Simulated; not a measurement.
# Ba2ZrS4: the cell at several levels of theory

An exercise on one series of results from a longer session: the logs are not shown, and one member is left open.

The runs shown are made with an electronic-structure code. PAW datasets, plane waves, zero pressure. (Simulation; spin polarisation is off.)

## Starting point

Space group I4/mmm (No. 139), tetragonal; conventional cell a = 4.989 Å, c = 15.881 Å, 28.24 Å³ an atom. Near Ba stand 9 S at 3.10–3.54 Å; near Zr stand 6 S at 2.49–2.58 Å; near S stand 2 Zr at 2.49 Å and 4 Ba at 3.36 Å; near S stand 1 Zr at 2.58 Å and 5 Ba at 3.10–3.54 Å.

As a file:

```cif
data_structure
_symmetry_space_group_name_H-M 'I4/mmm'
_symmetry_Int_Tables_number 139
_cell_length_a 4.9892
_cell_length_b 4.9892
_cell_length_c 15.8807
_cell_angle_alpha 90.000
_cell_angle_beta 90.000
_cell_angle_gamma 90.000
_cell_volume 395.31
loop_
_atom_site_label
_atom_site_type_symbol
_atom_site_symmetry_multiplicity
_atom_site_Wyckoff_symbol
_atom_site_fract_x
_atom_site_fract_y
_atom_site_fract_z
_atom_site_occupancy
Ba1 Ba 4 e 0.50000 0.50000 0.14184 1
Zr1 Zr 2 a 0.00000 0.00000 0.00000 1
S1 S 4 c 0.00000 0.50000 0.00000 1
S2 S 4 e 0.50000 0.50000 0.33734 1
```

Set-up of the first run:

Input file input.yaml:

```yaml
crystal:
  lattice:
    - [-2.4945997684, 2.4945997684, 7.9403742526]
    - [2.4945997684, -2.4945997684, 7.9403742526]
    - [2.4945997684, 2.4945997684, -7.9403742526]
  atoms:
    - { symbol: Ba, position: [0.64183905, 0.64183905, 0.0] }
    - { symbol: Ba, position: [0.35816095, 0.35816095, 0.0] }
    - { symbol: Zr, position: [0.0, 0.0, 0.0] }
    - { symbol: S, position: [0.5, 0.0, 0.5] }
    - { symbol: S, position: [0.0, 0.5, 0.5] }
    - { symbol: S, position: [0.83734027, 0.83734027, 0.0] }
    - { symbol: S, position: [0.16265973, 0.16265973, 0.0] }
kpoints:
  mp_grid: { grid: [6, 6, 6] }
hamiltonian:
  xc: pbe
scf:
  occupations: { method: fermi_dirac, width: 0.02 }
relax:
  f_tol: 0.005
  cell: {}
output:
  write_density: true
  write_potential: true
  elf: true
  volumetric_format: npy
```

Run with:

```console
> dft run input.yaml --threads 4 --pin off --max-ram 7372MiB --backend cpu --events-out ev --progress --plain --runs-dir out
```

Steps of the session up to this table: PBE: cell and atoms; r2SCAN: cell and atoms; Relaxing with PBEsol; LDA: cell and atoms.

One table of the session follows, with a row left open; its other results are not shown here.

It belongs to the step «The cells side by side». 

```
 level  a (Å)   c (Å)  volume (Å³/atom)
   PBE  4.993  15.809            28.149
r2SCAN  4.982  15.820            28.052
PBEsol  4.926  15.572            26.993
   LDA      ?       ?                 ?
```

Q: Estimate the row for LDA from the others.

As computed: a (Å): 4.884; c (Å): 15.433; volume (Å³/atom): 26.291. In the column «a (Å)» it is the lowest.

The first relaxation changed the volume by -0.3 % from the start. The volume runs from LDA (least) to PBE (most), a spread of 7.1 %, or 2.3 % in length if all axes shared it alike.

Wall-clock times with 7 atoms in the input: PBEsol relaxation, 5.3 s; LDA relaxation, 6.6 s; PBE relaxation, 7.4 s; r2SCAN relaxation, 17 s. They ran on 4 threads of AMD EPYC 9R45 (Zen 5). Each time covers all that its run computed. The hosts were shared with other jobs. The program was a development build.
